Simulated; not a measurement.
A plane-wave DFT run (scalar-relativistic PAW potentials unless the input names others): input and command.

```yaml
crystal:
  lattice:
    - [-5.104896057, 0.0, 0.0]
    - [-2.5524480285, -4.420969669, 0.0]
    - [0.0, 0.0, 11.1693718512]
  atoms:
    - { symbol: Si, position: [0.5, 0.0, 0.0] }
    - { symbol: Si, position: [0.5, 0.0, 0.5] }
    - { symbol: Si, position: [0.0, 0.5, 0.1666666667] }
    - { symbol: Si, position: [0.0, 0.5, 0.6666666667] }
    - { symbol: Si, position: [0.5, 0.5, 0.3333333333] }
    - { symbol: Si, position: [0.5, 0.5, 0.8333333333] }
    - { symbol: O, position: [0.7920366759, 0.7920366759, 0.0833333333] }
    - { symbol: O, position: [0.7920366759, 0.7920366759, 0.5833333333] }
    - { symbol: O, position: [0.2079633241, 0.5840733517, 0.25] }
    - { symbol: O, position: [0.2079633241, 0.5840733517, 0.75] }
    - { symbol: O, position: [0.4159266483, 0.7920366759, 0.4166666667] }
    - { symbol: O, position: [0.4159266483, 0.7920366759, 0.9166666667] }
    - { symbol: O, position: [0.2079633241, 0.2079633241, 0.0833333333] }
    - { symbol: O, position: [0.2079633241, 0.2079633241, 0.5833333333] }
    - { symbol: O, position: [0.7920366759, 0.4159266483, 0.25] }
    - { symbol: O, position: [0.7920366759, 0.4159266483, 0.75] }
    - { symbol: O, position: [0.5840733517, 0.2079633241, 0.4166666667] }
    - { symbol: O, position: [0.5840733517, 0.2079633241, 0.9166666667] }
basis:
  ecutwfc: 420
  ecutrho_ratio: 1
kpoints:
  mp_grid: { grid: [5, 5, 2] }
hamiltonian:
  xc: pbe
scf:
  occupations: { method: gaussian, width: 0.05 }
  max_iter: 60
output:
  forces: true
  eigenvalues: true
  stress: true
```

```bash
dft run input.yaml --threads 2 --pin off --max-ram 5120MiB --backend cpu --events-out ev --progress --plain --runs-dir out
```

Abridged log:
```
Pseudopotentials: kind: paw
Pseudopotential: Si, paw, valence charge 4, recommended cutoff 420 eV (normal)
Pseudopotential: O, paw, valence charge 6, recommended cutoff 420 eV (normal)
Functional definition: PBE
Crystal: 18 atoms, lattice volume = 252.077 Å³
Basis set: ecut = 420 eV, 4963 PW (Γ), exchange–correlation on 60×60×120 points (8 copies of the dense FFT grid, shifted against one another)
Bands: 66, of which v1, the nominal top of the filled ones, is band 48 counted from 1 (47 counted from 0)
Symmetry: 24 space group operations
Space group: P6222 (ITA 180), of the structure as read, at distance tolerance 6.3e-5 Å
k-points: 10 of 50
Initial density: superposition of atomic densities (neutral atoms: chi_scale 0, normalization atom), corrected by the library's trained network
Initial wavefunctions: pseudopotential atomic-orbital guess
Functional: x = pbe(κ = 0.804, μ = 0.21951497), c = pbe(β = 0.06672455)
SCF iter   1: F=—  HF=-10648.060232 eV  |F-HF|=—  |Δ(HF+E_count)|=         —  Δρ=4.41e-3  dr2=2.16e-2  ethr=1.77e-3  ⟨swp⟩=6.3  Hψ=3237  notcnv=0  defer=43
SCF iter   2: F=—  HF=-10648.065298 eV  |F-HF|=—  |Δ(HF+E_count)|=   5.07e-3  Δρ=1.68e-3  dr2=2.78e-3  ethr=2.25e-5  ⟨swp⟩=2.1  Hψ=1262  notcnv=0  defer=120
SCF iter   3: F=—  HF=-10648.068527 eV  |F-HF|=—  |Δ(HF+E_count)|=   3.23e-3  Δρ=8.77e-4  dr2=8.45e-4  ethr=2.89e-6  ⟨swp⟩=2.1  Hψ=1039  notcnv=0  defer=30
automatic band count: iteration 3 solves 57 bands in place of 66: the levels show a gap, and the empty bands left out lie too high to hold charge; the band table lists the bands solved (type scf.n_extra_bands for more)
SCF iter   4: F=—  HF=-10648.069896 eV  |F-HF|=—  |Δ(HF+E_count)|=   1.37e-3  Δρ=8.43e-5  dr2=2.08e-5  ethr=8.80e-7  ⟨swp⟩=2.0  Hψ=1019  notcnv=0  defer=30
SCF iter   5: F=—  HF=-10648.078247 eV  |F-HF|=—  |Δ(HF+E_count)|=   8.35e-3  Δρ=1.01e-4  dr2=1.03e-5  ethr=2.16e-8  ⟨swp⟩=3.8  Hψ=1586  notcnv=0  defer=30
SCF iter   6: F=—  HF=-10648.078257 eV  |F-HF|=—  |Δ(HF+E_count)|=   1.03e-5  Δρ=4.18e-5  dr2=2.03e-6  ethr=1.07e-8  ⟨swp⟩=2.8  Hψ=1064  notcnv=0  defer=30
SCF iter   7: F=—  HF=-10648.078261 eV  |F-HF|=—  |Δ(HF+E_count)|=   4.21e-6  Δρ=9.48e-6  dr2=1.57e-7  ethr=2.11e-9  ⟨swp⟩=2.0  Hψ=1019  notcnv=0  defer=30
SCF iter   8: F=-10648.078261 eV  HF=-10648.078261 eV  |F-HF|=1.89e-10  |Δ(HF+E_count)|=   1.20e-7  Δρ=1.50e-6  dr2=3.31e-9  ethr=1.04e-10  ⟨swp⟩=10.4  Hψ=2456  notcnv=0
SCF 1 converged in 8 iterations: F = -10648.078261 eV  dr2 = 3.31e-9
SCF converged after 8 iterations
Free energy (F): -10648.078261 eV
Harris-Foulkes:  -10648.078261 eV  (|F-HF|=1.89e-10)
Internal energy: -10648.078261 eV  (E = F + TS)
E sigma→0 (E₀):  -10648.078261 eV
Fermi energy:    4.269202 eV
--- Forces (eV/Å), atoms counted from 1 ---
  atom   1  Si     0.00000000     0.00000000     0.00000000
  atom   2  Si     0.00000000     0.00000000     0.00000000
  atom   3  Si     0.00000000     0.00000000     0.00000000
  atom   4  Si     0.00000000     0.00000000     0.00000000
  atom   5  Si     0.00000000     0.00000000     0.00000000
  atom   6  Si     0.00000000     0.00000000     0.00000000
  atom   7  O      0.01201122     0.00693468     0.00000000
  atom   8  O      0.01201122     0.00693468     0.00000000
  atom   9  O      0.00000000     0.01386936     0.00000000
  atom  10  O      0.00000000     0.01386936     0.00000000
  atom  11  O     -0.01201122     0.00693468     0.00000000
  atom  12  O     -0.01201122     0.00693468     0.00000000
  atom  13  O     -0.01201122    -0.00693468     0.00000000
  atom  14  O     -0.01201122    -0.00693468     0.00000000
  atom  15  O      0.00000000    -0.01386936     0.00000000
  atom  16  O      0.00000000    -0.01386936     0.00000000
  atom  17  O      0.01201122    -0.00693468     0.00000000
  atom  18  O      0.01201122    -0.00693468     0.00000000
--- Stress (GPa, compression-positive) ---
       -1.526628       0.000000       0.000000
        0.000000      -1.526628       0.000000
        0.000000       0.000000      -1.887933
  P = ⅓ Tr σ = -1.6471 GPa (-16.471 kbar)
```

What is wrong with this input?

The fault is a density cutoff too low for products of the waves, which reach up to 4 times the waves' cutoff (basis.ecutrho_ratio: not typed → 1, the first being the value of the sound run). Setting it back cures it. The log, from which this was withheld above, says: «Warning: basis.ecutrho_ratio = 1 (ecutrho = 420 eV) is below the records' recommended 1680 eV» «settings of this run that can trade accuracy for cost: basis.ecutrho_ratio < 4. Do not mix this run's numbers with those of runs without the same settings; the input reference describes each key» The run converged all the same, with an energy at zero smearing 205 meV/atom below the reference's, pressure -1.65 GPa, largest force 0.014 eV/Å, gap on the mesh 5.38 eV, so convergence alone doesn't show that an input is right. A reference run from the same start on usual settings converged with pressure 0.03 GPa, largest force 0.003 eV/Å, gap on the mesh 5.56 eV.

The run took 7.1 s on 2 threads of Arm Neoverse V2, with other jobs on the host, peak memory 0.47 GiB.